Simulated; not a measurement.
**SbAs: a faulty run and its cure**

Someone meant to compute SbAs with PBE, plane waves and PAW and wrote this input.

```yaml
crystal:
  lattice:
    - [2.0327141219, 1.1735880455, 3.7165943]
    - [-2.0327141219, 1.1735880455, 3.7165943]
    - [0.0, -2.3471760909, 3.7165943]
  atoms:
    - { symbol: Sb, position: [0.22909841, 0.22909841, 0.22909841] }
    - { symbol: As, position: [0.77089959, 0.77089959, 0.77089959] }
basis:
  ecutwfc: 420
kpoints:
  mp_grid: { grid: [12, 12, 12] }
hamiltonian:
  xc: hse
scf:
  occupations: { method: gaussian, width: 0.1 }
output:
  forces: true
  stress: true
  eigenvalues: true
```

The program printed:

```text
Error: YAML parse error: error: line 14 column 7: hamiltonian.xc: unknown variant `hse`, expected one of `lda`, `lda-pw`, `pw92`, `pbe`, `pbesol`, `rpbe`, `revpbe`, `blyp`, `pbe0`, `revpbe0`, `b3lyp`, `b3lyp5`, `hse06`, `wpbeh`, `hiss`, `lc_wpbe`, `cam_b3lyp`, `hf`, `r2scan`, `r2scanh`, `r2scan0`, `r2scan50`
  --> <input>:14:7
   |
12 |   mp_grid: { grid: [12, 12, 12] }
13 | hamiltonian:
14 |   xc: hse
   |       ^ hamiltonian.xc: unknown variant `hse`, expected one of `lda`, `lda-pw`, `pw92`, `pbe`, `pbesol`, `rpbe`, `revpbe`, `blyp`, `pbe0`, `revpbe0`, `b3lyp`, `b3lyp5`, `hse06`, `wpbeh`, `hiss`, `lc_wpbe`, `cam_b3lyp`, `hf`, `r2scan`, `r2scanh`, `r2scan0`, `r2scan50`
15 | scf:
16 |   occupations: { method: gaussian, width: 0.1 }
   |
```

Task: What is wrong, and how is it cured?

Result: The fault is a functional's name that the program doesn't know. The name isn't in the program's list. The cure is a listed name.

The change to the input:

```diff
 hamiltonian:
-  xc: hse
+  xc: pbe
```

With the mended input the run converges and gives a pressure of 1.19 GPa, a largest force of 0.171 eV/Å.